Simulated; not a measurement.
An input for the program (Sc2C):

The input run.py:

```python
import json

import ase.io
import numpy as np

import dft as az

atoms = ase.io.read("Sc2C.cif")
atoms.info.pop("occupancy", None)
atoms.set_initial_magnetic_moments([0.5, -0.5, 0.0])
atoms.pbc = (True, False, False)

calculation = (
    az.Crystal.from_ase(atoms)
    .calculation()
    .kpoints(5, 5, 3)
    .functional("lc_wpbe")
    .pseudopotentials(kind="paw", accuracy="stringent")
    .spin("collinear")
    .occupations(method="fermi_dirac", width=0.025)
    .electric_field_gradient()
    .forces()
    .stress()
    .band_table(publish=True)
)
outcome = calculation.run(threads=2, events_out="events.jsonl")

report = outcome.report
for line in open("events.jsonl"):
    event = json.loads(line)
    if event["event"] == "scf_iter":
        d = event["data"]
        print(f"SCF {d['iter']:3d}  HF = {d['harris_foulkes_ev']:.6f} eV  dr2 = {d['dr2_ev']:.2e} eV")
    elif event["event"] in ("relax_step", "md_step"):
        d = event["data"]
        print(f"{event['event']} {d['step']:3d}  E = {d['lagrangian_ev']:.6f} eV")
np.set_printoptions(precision=5, suppress=True, linewidth=110)
print("converged:", report["converged"], "after", report["n_iterations"], "iterations")
print(f"free energy {report['free_energy_ev']:.6f} eV, Fermi level {report['fermi_energy_ev']:.4f} eV")
for key in ("band_edges_ev", "magnetization_mub", "site_moments_mub", "site_moments_nc_mub", "forces_ev_ang",
                "stress_gpa"):
    if report.get(key) is not None:
        print(key, np.array(report[key]), sep="\n")
```

Sc2C.cif

```cif
data_Sc2C
_cell_length_a 3.33283715
_cell_length_b 3.33283715
_cell_length_c 5.64986816
_cell_angle_alpha 90.00000000
_cell_angle_beta 90.00000000
_cell_angle_gamma 120.00000000
_space_group_name_H-M_alt 'P-3m1'
_space_group_name_Hall '-P 3 2"'
_space_group_IT_number 164
loop_
_space_group_symop_operation_xyz
'x,y,z'
'-x,-y,-z'
'-y,x-y,z'
'y,-x+y,-z'
'-x+y,-x,z'
'x-y,x,-z'
'y,x,-z'
'-y,-x,z'
'x-y,-y,-z'
'-x+y,y,z'
'-x,-x+y,-z'
'x,x-y,z'
loop_
_atom_site_label
_atom_site_type_symbol
_atom_site_symmetry_multiplicity
_atom_site_Wyckoff_symbol
_atom_site_fract_x
_atom_site_fract_y
_atom_site_fract_z
_atom_site_occupancy
Sc1 Sc 2 d 0.3333333333 0.6666666667 0.2824363300 1
C1 C 1 b 0.0000000000 0.0000000000 0.5000000000 1
```

Potentials or basis: SSSP precision PAW.

Launch:

```sh
$ python run.py
```

Problem. What does the program do with it?

Solution. The run stopped without a result. It printed:

Output:

```text
Traceback (most recent call last):
  File "run.py", line 14, in <module>
  [frames inside libraries left out]
dft.errors.InputError: the structure repeats along (True, False, False), a wire, which no run serves: with all three repeating it runs with its images, in a cell whose vacuum keeps them apart (no .periodic, atoms.pbc = True or periodic_images=True)  [crystal.periodic]
```

Timing: the run behind this (3 atoms in its input) lasted 0.89 s of wall time on 2 threads of Arm Neoverse V1. The host was shared, and the program was a development build.
